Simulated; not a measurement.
# SiC (F-43m): calculation of the dielectric tensor and Born charges from a Python script

How polarisable is SiC (F-43m), and how large are its Born charges? The task is a calculation of the dielectric tensor and Born charges, for SiC (F-43m).

Computed with an electronic-structure code through its Python package. Level of theory: DFT PBE, plane waves, PAW.

**The experiment to reproduce.**

From “Infrared properties of SiC particles”, 1999, arxiv:astro-ph/9903031, for a bulk crystal of SiC: high-frequency dielectric constant 6.49.

From “Silicon carbide diodes for neutron detection”, 2020, arxiv:2009.14696, for a bulk crystal of SiC: band gap 2.39 eV.

The results are compared with them further down.

### 1 The system

It takes space group F-43m (No. 216, cubic). The conventional cell has a = 4.358 Å, b = 4.358 Å, c = 4.358 Å, α = 90.00°, β = 90.00°, γ = 90.00°. Around Si (site symmetry -43m) lie 4 C at 1.89 Å. Around C (site symmetry -43m) lie 4 Si at 1.89 Å.

No structure file is read: the coordinates are typed or built in the script.

### 2 Script

Input file sic_eps.py:

```python
"""High-frequency dielectric tensor and Born charges of SiC."""

import warnings

import dft
import numpy as np


def main() -> None:
    warnings.simplefilter("ignore", dft.DeckWarning)

    lattice = dft.Lattice.of(
        (0.0, 2.179, 2.179),
        (2.179, 0.0, 2.179),
        (2.179, 2.179, 0.0),
    )
    sites = [
        ("Si", (0.0, 0.0, 0.0)),
        ("C", (0.25, 0.25, 0.25)),
    ]
    system = dft.Crystal(lattice=lattice)
    for symbol, position in sites:
        system = system.atom(symbol, position)

    # an insulator: whole occupations
    calc = (
        system.calculation()
        .functional("pbe")
        .pseudopotentials("paw")
        .basis(550)
        .kpoints(8)
        .scf(tolerance=1e-07)
        .occupations("fixed")
        .dielectric()
    )
    outcome = calc.run(threads=1, backend="cpu")
    response = outcome.dielectric
    eps = np.asarray(response.eps_inf)

    print("eps_inf")
    print(np.round(eps, 3) + 0.0)
    for site, z in zip(outcome.lattice.sites, response.zstar_e):
        print(f"{site.symbol:2s} Z* trace/3 = {np.trace(z) / 3:+.3f} e")
    print(f"charge neutrality missed by {response.zstar_sum_residual_pre_e:.4f} e before the sum rule")


if __name__ == "__main__":
    main()
```

### 3 The calls as engine input

The engine receives this input:

```yaml
crystal:
  lattice:
    - [0.0, 2.179, 2.179]
    - [2.179, 0.0, 2.179]
    - [2.179, 2.179, 0.0]
  atoms:
    - { symbol: Si, position: [0.0, 0.0, 0.0] }
    - { symbol: C, position: [0.25, 0.25, 0.25] }
basis:
  ecutwfc: 550.0
kpoints:
  mp_grid:
    grid: [8, 8, 8]
hamiltonian:
  xc: pbe
  pseudopotentials:
    kind: paw
scf:
  convergence:
    dr2_threshold: 1.0e-07
  occupations:
    method: fixed
dielectric: {}
```

### 4 Launch

Run with:

```sh
> python sic_eps.py
```

Standard output:

```text
eps_inf
[[6.961 0.    0.   ]
 [0.    6.961 0.   ]
 [0.    0.    6.961]]
Si Z* trace/3 = +2.713 e
C  Z* trace/3 = -2.713 e
charge neutrality missed by 0.0010 e before the sum rule
```

Run time: 12 s. Hardware: 1 thread of Arm Neoverse V2, shared host; peak memory 0.42 GiB.

Lines on the test bed's own set-up are left out of the output.

### 5 The run's own record

The report of the run holds:

```csv
item,value
SCF cycles in all,9
k-points solved,95
plane waves,609
bands,8
valence electrons,8
free energy (eV),-887.15887
Fermi level (eV),9.481
"lowest empty less highest filled level on the mesh, by band count (eV)",1.359
```

### 6 Dielectric tensor and Born charges

Electronic dielectric tensor:

```
6.961 0.000 0.000
0.000 6.961 0.000
0.000 0.000 6.961
```

```csv
atom,Z*xx,Z*yy,Z*zz
Si1,2.713,2.713,2.713
C2,-2.713,-2.713,-2.713
```

### 7 Outcome

```
                      quantity                             value
                   free energy  -887.1589 eV (-443.5794 eV/atom)
               gap on the mesh                           1.36 eV
electronic dielectric constant                              6.96
      largest mean Born charge                     +2.71 e on Si
```

**Reading.** The mean electronic dielectric constant of 6.96 means a refractive index near 2.64 below the gap, the same along all axes. The ions' share of the static constant isn't in it. Measured high-frequency dielectric constant of SiC: 6.49 (quoted in “Infrared properties of SiC particles”, 1999, arxiv:astro-ph/9903031). This calculation gives 6.96 (+7.3 %). On the mesh the gap is 1.36 eV; the true edges may lie between its points. Measured gap of SiC: 2.39 eV (quoted in “Silicon carbide diodes for neutron detection”, 2020, arxiv:2009.14696). This calculation gives 1.36 eV (-43.1 %). 2 values of this kind are on record in papers (2.39 to 2.4 eV); this one was drawn at random among those near their median. Semilocal functionals underestimate gaps, which is the main cause of such a shortfall; excitons and temperature, left out, lower measured gaps and so can't explain it. Notes:
- Under fixed occupations the level called the Fermi level is the highest filled one on the SCF mesh; off the mesh a filled band can lie a little above it.
- Pressure is positive in compression.
- This is the electronic (clamped-ion) response; a semilocal gap that is too small tends to raise it. The typed mesh is that of the SCF; the response is solved on denser meshes that the run picks.
